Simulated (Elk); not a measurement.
The system is NiO.

```
Ni O
1.0
     0.00000    2.08590    2.08590
     2.08590    0.00000    2.08590
     2.08590    2.08590    0.00000
Ni O
1 1
Direct
  0.00000 0.00000 0.00000
  0.50000 0.50000 0.50000
```

Program: Elk 11.2.3 (patched build). Alike in all runs: task density of states; potentials or basis APW+lo; spin collinear, ferromagnetic start; cell as given; k mesh 8 × 8 × 8; smearing fermi-dirac 0.05 eV; rgkmax 8.

Problem. Order these runs on this cell by their band gap on the k mesh, lowest first.
A. level PBEsol+U; U Ni d U = 6 eV; double counting (1 fully localised limit, 2 around mean field) FLL; dft+u [[1, 1], [1, 2, 0.220496, 0.0]]
B. level PBEsol+U; U Ni d U = 4 eV; double counting (1 fully localised limit, 2 around mean field) FLL; dft+u [[1, 1], [1, 2, 0.146997, 0.0]]
C. level PBEsol
D. level PBEsol+U; U Ni d U = 2 eV; double counting (1 fully localised limit, 2 around mean field) FLL; dft+u [[1, 1], [1, 2, 0.073499, 0.0]]

Solution. C (metal), D (0.16 eV), B (1.24 eV), A (2.26 eV).

Caveats: no other magnetic states were tried; a cell with one magnetic atom can't hold antiferromagnetic order, which such compounds often take; some core charge leaks from the spheres; the moments came out against the seed fields (some runs); their overall sign has no meaning (some runs); semilocal functionals often make such compounds metallic where correlation or magnetic order opens a gap, which also shifts bond lengths (some runs).

A k mesh can miss the band edges.

Timing: 4 timed runs behind this (inputs of 2 atoms) needed 89 s to 1.9 min of wall time each, on 2 threads of Arm Neoverse V1. Launch command: `OMP_NUM_THREADS=2 elk`. The hosts were shared with other jobs, which can slow a run.
